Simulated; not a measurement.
BaCeO3: which input changes reach the field gradients?

Cell: a structure deposited in the COD, whose atoms a relaxation with PBE at fixed cell left in place.

```xyz
5
Lattice="4.3770 0.0000 0.0000 0.0000 4.3770 0.0000 0.0000 0.0000 4.3770" Properties=species:S:1:pos:R:3 pbc="T T T"
Ba    0.0000    0.0000    0.0000
Ce    2.1885    2.1885    2.1885
O     2.1885    2.1885    0.0000
O     0.0000    2.1885    2.1885
O     2.1885    0.0000    2.1885
```

Atom numbers follow the list; atoms alike are taken as one site, whose name carries the number of the first.

Reference run. Method: Kohn–Sham DFT, PBE, plane waves and PAW, scalar-relativistic, 420 eV cutoff, Γ-centred 4×4×4 k-points, Fermi–Dirac smearing 0.02 eV.

It gives V_zz (10²¹ V/m²) O -2.42 (η 0.00), among others. Each of these runs changes the input as listed (caps on SCF iterations aside):

A. scf.lower_state_search: not typed → standard
B. scf.algorithm: not typed → density_mixing; accuracy: not typed → low

(1) How does each run end, and how far do the gradients move?

Results:

(1) 

```tsv
run	O V_zz (η)	largest change of a gradient tensor, all atoms	note
A	-2.42 (0.00)	0.00	converged
B	-2.42 (0.00)	0.00	converged
```

None of them moves a gradient tensor by more than 0.01.

On the reference run: At this cell the PBE pressure is 8 GPa, so with PBE the cell would grow if it were relaxed. This high-symmetry form of BaCeO3 is unstable when cold, to tilts of the octahedra. The symmetry of the cell holds that distortion back, wholly or in part, and it would change the field gradients, the more the larger the distortion. Without spin–orbit coupling the gradients at and beside Ce can be off by some per cent, at some sites by more.

Run times: 3 timed runs behind this (inputs of 5 atoms) needed 4.6 to 4.8 s of wall time each, on one thread of Arm Neoverse V2. Launch command: `dft run input.yaml --threads 1 --pin off --max-ram 2560MiB --backend cpu --events-out ev --progress --plain --runs-dir out`. The hosts were shared with other jobs. The program was a development build.
